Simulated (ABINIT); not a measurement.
YN:

```
Y N
1.0
     0.00000    2.43850    2.43850
     2.43850    0.00000    2.43850
     2.43850    2.43850    0.00000
Y N
1 1
Direct
  0.00000 0.00000 0.00000
  0.50000 0.50000 0.50000
```

Base run:

| Quantity | Value |
| --- | --- |
| Program | ABINIT 10.8.3 (patched build) |
| Functional | LDA |
| Potentials or basis | JTH PAW LDA v2.0 |
| Cutoff | 707 eV |
| k mesh | 9 × 9 × 9 |
| Occupations | fermi-dirac, width 0.05 eV |
| Spin | no spin polarisation |

Its results: band gap on the k mesh 0.15 eV, indirect (least direct gap 0.55 eV).

Problem. The run is repeated on the same cell with these changes: functional from LDA to TB-mBJ; cutoff from 707 eV to 844 eV; fine-grid cutoff from 1306.15 eV to 1442.2 eV. What comes out?

Solution. Band gap on the k mesh 1.22 eV, indirect (least direct gap 1.58 eV).

Caveats: the constant c of TB-mBJ comes from the pseudo density here, which moves gaps by up to 0.3 eV between sets of potentials (some runs).

A k mesh can miss the band edges.

Not every run made on this cell is shown here.

Wall times with 2 atoms in the input: LDA band structure, 44 s on one thread of Arm Neoverse V2; TB-mBJ band structure, 9.4 min on one thread of Intel Xeon Platinum 8259CL (Skylake/Cascade Lake). Launch command: `abinit run.abi > log 2>&1`. This isn't a like-for-like benchmark. The hosts were shared, so the times are rough.
